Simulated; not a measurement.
The system is InCo3N.

```
In Co N
1.0
     3.82710    0.00000    0.00000
     0.00000    3.82710    0.00000
     0.00000    0.00000    3.82710
In Co N
1 3 1
Cartesian
  0.0000 0.0000 0.0000
  0.0000 1.9136 1.9136
  1.9136 0.0000 1.9136
  1.9136 1.9136 0.0000
  1.9136 1.9136 1.9136
```

The cell comes from a database or a generator and needn't be the stable form of this composition.

Base run:

| Quantity | Value |
| --- | --- |
| Program | unnamed code |
| Functional | PBEsol |
| Potentials or basis | built-in PAW |
| Cutoff | 420 eV |
| Density cutoff | 1680 eV |
| k mesh | 5 × 5 × 5 |
| Occupations | fermi-dirac, width 0.05 eV |
| Spin | collinear spin, ferromagnetic start |
| Starting moments | [0.0, 2.0, 2.0, 2.0, 0.0] μB |

Its results: band gap on the k mesh none (metal or under the smearing width); pressure -6.1 GPa; net moment 2.62 μB per cell; site moments In -0.03; Co +0.83; N +0.09 μB.

Q: The run is repeated on the same cell with these changes: functional from PBEsol to BLYP. What comes out?

A: Band gap on the k mesh none (metal or under the smearing width); pressure 12.8 GPa; net moment 2.64 μB per cell; site moments In -0.03; Co +0.83; N +0.11 μB.

BLYP binds less tightly than PBEsol, so the same cell stands under more pressure.

Caveats: the PAW data sets come from PBE, with cores solved anew for the run's functional, which leaves a small shift of forces and pressure; the potentials were made for another functional, which shifts forces and pressure (some runs).

Not every run made on this cell is shown here.

Wall time of the runs with 5 atoms in the input: BLYP band structure, 11 s; PBEsol band structure, 11 s. They ran on 2 threads of Arm Neoverse V1. Launch command: `dft run input.yaml --threads 2 --pin off --max-ram 5632MiB --backend cpu --events-out ev --progress --plain --runs-dir out`. This isn't a like-for-like benchmark. The hosts were shared with other jobs. The program was a development build.
